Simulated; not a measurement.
# ZnNi: levels along high-symmetry lines

```xyz
2
Lattice="2.8891 0.0000 0.0000 0.0000 2.8891 0.0000 0.0000 0.0000 2.8891" Properties=species:S:1:pos:R:3 pbc="T T T"
Zn    1.4446    1.4446    1.4446
Ni    0.0000    0.0000    0.0000
```

Atoms are numbered in the order listed.

Structure from Materials Project entry mp-1486 (possibly hypothetical), not relaxed further.

Spin polarisation is left out, and whether a magnetic state lies lower isn't shown here.

Computed with DFT, r2SCAN, all-electron LAPW, scalar-relativistic.

Sampling and basis: a Γ-centred 13×13×13 k mesh, Fermi–Dirac smearing of 0.08 eV, basis error target 1 meV/atom, no spin polarisation.

Points in fractions of the reciprocal vectors of this cell: Γ (0, 0, 0), X (0, 0.5, 0), M (0.5, 0.5, 0), R (0.5, 0.5, 0.5). The path joins them by straight lines in the order Γ–X–M–Γ–R–X–R–M; legs that retrace an earlier one aren't tabulated. Energies are in eV from the Fermi level.

Question: Metal or insulator at this level of theory?

Answer: No gap opens: metallic or semimetallic.

Question: Tabulate bands 17 to 21, counted from the lowest band of the run, along the path.

Answer: 
```tsv
k (1/Å)	point	band 17	band 18	band 19	band 20	band 21
0.00	Γ	-1.00	-1.00	-1.00	7.60	7.60
0.27		-1.13	-1.13	-1.01	5.40	8.10
0.54		-1.42	-1.42	-1.03	2.27	9.47
0.82		-1.68	-1.68	-1.06	0.32	11.50
1.09	X	-1.77	-1.77	-1.07	-0.12	13.69
1.36		-1.72	-1.69	-1.10	-0.11	10.43
1.63		-1.61	-1.50	-1.17	-0.13	7.08
1.90		-1.52	-1.32	-1.23	-0.28	4.60
2.17	M	-1.49	-1.25	-1.25	-0.60	3.61
2.56		-1.66	-1.36	-1.22	0.49	3.91
2.94		-1.76	-1.43	-1.13	2.70	4.57
3.33		-1.27	-1.21	-1.04	5.53	6.12
3.71	Γ	-1.00	-1.00	-1.00	7.60	7.60
4.18		-1.38	-1.18	-1.18	5.97	5.97
4.65		-1.47	-1.47	-1.43	4.35	4.35
5.13		-0.93	-0.93	0.60	4.18	4.18
5.60	R	-0.57	-0.57	5.27	5.50	5.50
5.98		-0.91	-0.73	2.15	2.20	6.03
6.36		-1.57	-1.18	-0.08	0.27	7.92
6.75		-1.92	-1.35	-1.14	-0.09	10.44
7.13	X	-1.77	-1.77	-1.07	-0.12	13.69
8.67	R	-0.57	-0.57	5.27	5.50	5.50
8.94		-0.81	-0.58	3.44	3.44	4.44
9.22		-1.34	-0.59	1.48	1.48	3.89
9.49		-1.81	-0.60	-0.12	-0.12	3.67
9.76	M	-1.49	-1.25	-1.25	-0.60	3.61
```

Time and hardware: the run behind this (2 atoms in its input) needed 32 s on one thread (processor not recorded). The program was a development build.
